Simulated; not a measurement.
# Br: the effect of functional

The system is Br.

```xyz
4
Lattice="3.3178 -2.2912 0.0000 3.3178 2.2912 0.0000 0.0000 0.0000 8.5847" Properties=species:S:1:pos:R:3 pbc="T T T"
Br    3.3178    0.6182    3.3489
Br    3.3178    1.6730    7.6412
Br    3.3178   -0.6182    5.2358
Br    3.3178   -1.6730    0.9435
```

The cell isn't the ideal one: volume scaled by 0.96.

Alike in all runs:

* Program: an electronic-structure code
* Task: single point
* Potentials or basis: all-electron LAPW, scalar-relativistic
* Basis error allowed: 0.002 eV/atom
* k mesh: 7 × 7 × 3
* Occupations: fermi-dirac, width 0.05 eV
* Spin: no spin polarisation

```tsv
functional	cutoff	gap on the mesh (eV)	pressure (GPa)	largest force (eV/Å)
LDA	332 eV (chosen from the basis error)	?	?	?
PBEsol	331 eV (chosen from the basis error)	1.97	1.4	1.22
r2SCAN	331 eV (chosen from the basis error)	2.37	2.1	1.08
```

What does the run with functional LDA give?

gap on the mesh 1.89 eV; pressure -0.1 GPa; largest force 1.18 eV/Å.

Caveats: an odd mesh through Γ misses points on the zone boundary, where band edges often lie; forces of over 1 eV/Å show positions far from the minimum, so gaps and moduli don't describe the material at rest.

Wall times with 4 atoms in the input: LDA single point, 31 s; PBEsol single point, 34 s; r2SCAN single point, 35 s. They ran on 2 threads of Arm Neoverse V2. The times give a sense of scale, and aren't a controlled comparison. The hosts were shared, so the times are rough. The program was a development build.
